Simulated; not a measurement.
**Ca2AsI: energy along a strain**

Ca2AsI, R-3m, a = 4.397 Å, c = 22.290 Å (as given, not relaxed at this level: -3.0 GPa, forces to 0.11 eV/Å). The structure is a COD entry; whether it is the stable form wasn't checked. The program: LDA, PAW, 420 eV, Γ-centred 6×6×6 mesh on 4 atoms, Gaussian smearing 0.05 eV; no spin polarisation. Cell vectors (Å): 2.198 1.269 7.430; -2.198 1.269 7.430; 0.000 -2.539 7.430. The cell is strained by x per cent times the pattern (1 0 0 0 0 0) in the order xx yy zz yz xz xy (engineering shears), with fractional coordinates held. y is the free energy over the start, V0 = 31.101 Å³/atom. Points with a strain past 8.5 % were computed too (3) and aren't used here.

```
x (%) y (meV/atom)
-7.50         -5.39
-5.00             ?
-2.50        -11.24
 0.00          0.00
 2.50         18.84
 5.00         44.15
 7.50         74.92
```

Q: Fit y = c1 x + c2 x² + c3 x³ to the other rows, get the stiffness along the pattern, and predict the missing energy.

A: Least squares on the rows shown. y = 6.0788 x + 0.61764 x² − 0.012906 x³. The clamped-ion stiffness p·C·p = 2 × 6.176 eV × 160.2 / 31.101 Å³ = 64 GPa, which is C11 in these axes (second derivative at the start, which stands under stress). At x = -5.00 the fit asked for gives -13.34 meV/atom. The run gave -13.54 meV/atom, so the fit is 0.20 meV/atom too high, 0.23 % of the span of the series, against an rms of 0.06 meV/atom on the fitted rows. With a term in x⁴ added, a fit to the same known rows predicts -13.54 meV/atom, so most of the miss is curvature that the known rows already hold.

Cost: 10 of the runs behind this (LDA single point; inputs of 4 atoms) needed 6.5 to 25 s of wall time each (median 19 s), on one thread of Arm Neoverse V1 or Arm Neoverse V2. Launch command: `dft run input.yaml --threads 1 --pin off --max-ram 2560MiB --backend cpu --events-out ev --progress --plain --runs-dir out`. The hosts were shared, so the times are rough. The program was a development build.
